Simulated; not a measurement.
The system is Ge2Mo.

```xyz
3
Lattice="-1.6601 1.6601 4.0932 1.6601 -1.6601 4.0932 1.6601 1.6601 -4.0932" Properties=species:S:1:pos:R:3 pbc="T T T"
Mo    0.0000    0.0000    0.0000
Ge    0.0000    0.0000    2.7697
Ge    0.0000    0.0000    5.4167
```

The cell comes from a database or a generator and needn't be the stable form of this composition.

- Program: an electronic-structure code
- Task: relaxation of cell and atoms
- Functional: PBE0
- Potentials or basis: built-in PAW
- Cutoff: 420 eV (not typed: the program's choice for these potentials)
- k mesh: 6 × 6 × 6
- Occupations: fermi-dirac, width 0.05 eV
- Spin: no spin polarisation

At the start: volume 15.04 Å³/atom.

**Question.** How do energy, volume and symmetry change on relaxing?

**Answer.** It ends after 5 steps and the volume is 14.79 Å³/atom (-1.7 %); space group I4/mmm (No. 139, to 0.05 Å).

Step by step:
| step | energy change (eV) | largest force (eV/Å) | volume (Å³) |
| --- | --- | --- | --- |
| 1 | 0.0000 | 0.0117 | 45.12 |
| 2 | -0.0018 | 0.0081 | 43.73 |
| 3 | -0.0076 | 0.0051 | 44.39 |
| 4 | -0.0077 | 0.0009 | 44.37 |
| 5 | -0.0074 | 0.0009 | 44.37 |

Final structure:
```yaml
crystal:
  lattice:
    - [-1.65006, 1.65006, 4.07401]
    - [1.65006, -1.65006, 4.07401]
    - [1.65006, 1.65006, -4.07401]
  atoms:
    - { symbol: Mo, position: [0.00000, 0.00000, 0.00000] }
    - { symbol: Ge, position: [0.33812, 0.33812, 0.00000] }
    - { symbol: Ge, position: [0.66188, 0.66188, 0.00000] }
```

Caveat: the k mesh is coarse (spacing up to 0.45 Å⁻¹), so the values aren't converged, least of all with exact exchange; the plane-wave basis is chosen anew once the cell has moved, so the energies of steps on either side of that aren't comparable; the PAW data sets come from PBE, with cores solved anew for the run's functional, which leaves a small shift of forces and pressure.

Time and hardware: the PBE0 cell relaxation behind this (3 atoms in its input) took 2.3 min of wall time on one NVIDIA H100 GPU, with 2 threads of AMD EPYC 7R13 (Zen 3). The host was shared with other jobs. The program was a development build.
